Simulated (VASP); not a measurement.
GaSb: single point with PBEsol

GaSb:

```
Ga Sb
1.0
     4.32052    0.00000    0.00000
    -2.16026    3.74168    0.00000
     0.00000    0.00000    7.13297
Ga Sb
2 2
Direct
  0.66667 0.33333 0.50068
  0.33333 0.66667 0.00068
  0.66667 0.33333 0.87422
  0.33333 0.66667 0.37422
```

Measurements of this composition are mostly on another form, of space group No. 216.

```
Program                : VASP 6.6.1
Task                   : single point
Functional             : PBEsol
Potentials or basis    : VASP PAW PBE potentials, release 64 (Ga_d, Sb)
Cutoff                 : 520 eV
k mesh                 : 5 × 5 × 3
Occupations            : methfessel-paxton, width 0.01 eV
Spin                   : no spin polarisation
Dipole correction      : no
Further INCAR settings : ALGO = Normal; EDIFF = 1e-06; NBANDS = 26
```

```json
{
 "Pressure": "-0.3 GPa",
 "Largest force": "0.015 eV/Å",
 "Band gap on the k mesh": "none (metal or under the smearing width)"
}
```

Forces in eV/Å, atoms in the order of the input:
```
Ga   0.000  0.000  0.015
Ga   0.000  0.000  0.015
Sb   0.000  0.000 -0.015
Sb   0.000  0.000 -0.015
```

Stress tensor (GPa, compression positive):
```
-0.15  0.00  0.00
 0.00 -0.15  0.00
 0.00  0.00 -0.47
```

Levels at points of the mesh, in eV from the Fermi level:
```tsv
k point	band 14	band 15	band 16	band 17	band 18	band 19	band 20	band 21	band 22	band 23
(0.00, 0.00, 0.00)	-1.27	-1.27	-0.24	-0.05	0.00	0.00	0.07	2.49	2.49	2.85
```

Run time: 17 s on 1 thread of AMD EPYC 9R45 (Zen 5), on a shared host, peak memory 0.19 GiB.

Caveat: the PAW data sets were made with another functional, which shifts forces and pressure a little; this crystal is a semiconductor, whose small gap the functional closes, so the metal is an error of the method. The run has no spin-orbit coupling, so splittings on Sb are missing.
